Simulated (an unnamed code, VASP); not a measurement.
CaF2 in VASP and in the unnamed code

Contents of INCAR:

```
SYSTEM = CaF2
PREC     = Accurate       ! precision mode
ENCUT    = 520            ! plane-wave cutoff, eV
EDIFF    = 1E-6           ! SCF threshold, eV
ISMEAR   = 0              ! smearing method
SIGMA    = 0.05           ! smearing width, eV
LREAL    = .FALSE.        ! projectors in reciprocal space
LASPH    = .TRUE.         ! aspherical terms in the spheres
NELM     = 60             ! most SCF steps
ALGO     = Normal         ! electronic algorithm
ISIF     = 2              ! what is computed and relaxed
LWAVE    = .FALSE.        ! write WAVECAR
LCHARG   = .TRUE.         ! write CHGCAR
GGA      = PE             ! functional
LELF     = .TRUE.         ! ELF
LVHAR    = .TRUE.       
NBANDS   = 19             ! bands
```

The input KPOINTS:

```
Automatic mesh
0
G
  6 6 8
  0 0 0
```

File POSCAR:

```
CaF2
1.0
    3.7495730000      0.0046869662      0.0000000000
    0.0046869662      3.7495730000      0.0000000000
    0.0000000000      0.0000000000      3.0228940000
Ca F
1 2
Direct
    0.0000000000      0.0000000000      0.5000000000
    0.0000000000      0.5000000000      0.0000000000
    0.5000000000      0.0000000000      0.0000000000
```

Input for the unnamed code:

```yaml
crystal:
  lattice:
    - [3.749573, 0.0046869662, 0.0]
    - [0.0046869662, 3.749573, 0.0]
    - [0.0, 0.0, 3.022894]
  atoms:
    - { symbol: Ca, position: [0.0, 0.0, 0.5] }
    - { symbol: F, position: [0.0, 0.5, 0.0] }
    - { symbol: F, position: [0.5, 0.0, 0.0] }
basis:
  ecutwfc: 420
kpoints:
  mp_grid: { grid: [6, 6, 8] }
hamiltonian:
  xc: pbe
scf:
  occupations: { method: gaussian, width: 0.05 }
output:
  forces: true
  stress: true
  eigenvalues: true
```

Change from the starting cell: strain +0.0025 x Voigt [0, 0, 0, 0, 0, 1], atoms carried along.

Alike in both runs: task single point; functional PBE; k mesh 6 × 6 × 8; occupations gaussian, width 0.05 eV; no spin polarisation.

```csv
,VASP,unnamed code
version,VASP 6.6.1,unnamed code
potentials or method,"VASP PAW PBE potentials, release 64 (Ca_sv, F)","scalar-relativistic, plane waves, PAW"
plane-wave cutoff (eV),520,420
valence electrons in the cell,24,24
```

VASP gave:

| Quantity | Value |
| --- | --- |
| gap on the k mesh at the Fermi level (eV) | 5.14 |
| least direct gap on the mesh (eV) | 5.73 |
| pressure (GPa) | 0.0 |
| largest component of the traceless stress (GPa) | 0.13 |

Task: Which values does the unnamed code return?

Result: gap on the k mesh at the Fermi level (eV): 5.16; least direct gap on the mesh (eV): 5.74; pressure (GPa): -0.2; largest component of the traceless stress (GPa): 0.13.

A k mesh can miss the band edges.
